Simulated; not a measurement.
(001) slab cut from the bulk of Hf3N2, 15 Å of vacuum:

```
CELL_PARAMETERS angstrom
3.22607 0.00000 0.00000
-1.61304 2.79386 0.00000
0.00000 0.00000 28.05941
ATOMIC_POSITIONS crystal
Hf 0.00000 0.00000 0.26729
N 0.33333 0.66667 0.31514
Hf 0.66667 0.33333 0.36112
N 0.00000 0.00000 0.40710
Hf 0.33333 0.66667 0.45495
Hf 0.66667 0.33333 0.54505
N 0.00000 0.00000 0.59290
Hf 0.33333 0.66667 0.63888
N 0.66667 0.33333 0.68486
Hf 0.00000 0.00000 0.73271
```

Computed with DFT PBE, scalar-relativistic, plane waves, PAW. Settings: cutoff 420 eV, Γ-centred mesh 12×12×1 on the computed 10-atom cell, Gaussian smearing of 0.10 eV; no spin polarisation. A dipole correction removes the field between periodic images along c.

This base run converges in 10 iterations with a largest force of 0.560 eV/Å and a work function of 4.49 eV on the top face.

Settings are then changed, some of them on purpose to poor values; changes count from the base run, and γ keeps the base's bulk energy.

Task: What does each change do? occupations fermi-dirac 0.025 eV; at most 5 SCF iterations; the slab 1 repeat of the bulk cell thinner; dipole ramp at c = 0.683; occupations gaussian 1.5 eV; field of 0.6 V/Å along c.

Result: 
```
                                    change                         outcome  SCF iterations  ΔE at zero smearing (meV/atom)  Δγ (J/m²)  Δφ top (eV)  largest force (eV/Å)
          occupations fermi-dirac 0.025 eV                       converged              11                            +0.2     +0.002         0.00                 0.557
                  at most 5 SCF iterations                   not converged               5                                                                              
the slab 1 repeat of the bulk cell thinner                       converged               9                          +281.3     +0.042        -0.04                 0.131
                  dipole ramp at c = 0.683                         refused               0                                                                              
               occupations gaussian 1.5 eV                       converged               9                           -18.7     -0.167        +0.03                 0.614
                  field of 0.6 V/Å along c  converged (vacuum below fermi)              13                           -15.6                                         0.566
```

Settings at which electrons spill into the vacuum are left out.

Spin-orbit coupling is left out, which matters for the bands of heavy elements. Hf3N2 comes from a database of computed cells and wasn't matched to a measured crystal.

Timing: 7 of the runs behind this (inputs of 5 to 10 atoms; 1 unconverged or failed) lasted 13 s to 7.3 min of wall time each (median 43 s), on 2 threads of Arm Neoverse V1. Of these: PBE single point (5 runs, 5 to 10 atoms), 13 to 54 s each; PBE cell relaxation (5 atoms), 7.3 min. Launch command: `dft run input.yaml --threads 2 --pin off --max-ram 5632MiB --backend cpu --events-out ev --progress --plain --runs-dir out`. Each time covers all that its run computed. The hosts were shared, so the times are rough. The program was a development build.
